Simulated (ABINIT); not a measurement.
The system is LaP.

```
La P
1.0
     0.00000    3.01250    3.01250
     3.01250    0.00000    3.01250
     3.01250    3.01250    0.00000
La P
1 1
Direct
  0.00000 0.00000 0.00000
  0.50000 0.50000 0.50000
```

Base run:

* Program: ABINIT 10.8.3 (patched build)
* Functional: rPW86PBE
* Potentials or basis: JTH PAW PBE v2.0
* Cutoff: 680 eV
* k mesh: 8 × 8 × 8
* Occupations: fermi-dirac, width 0.05 eV
* Spin: no spin polarisation

Its results: band gap on the k mesh none (metal or under the smearing width); pressure 4.4 GPa.

**Question.** The run is repeated on the same cell with these changes: functional from rPW86PBE to PW91. What comes out?

**Answer.** Band gap on the k mesh none (metal or under the smearing width); pressure 1.1 GPa.

Caveats: the PAW data sets were made with another functional, which shifts forces and pressure a little; spin-orbit coupling is left out, which moves the levels of the heavy elements.

Wall-clock times with 2 atoms in the input: rPW86PBE band structure, 2.2 min; PW91 band structure, 2.2 min. They ran on one thread of Arm Neoverse V1. The times give a sense of scale, and aren't a controlled comparison. The hosts were shared with other jobs, which can slow a run.
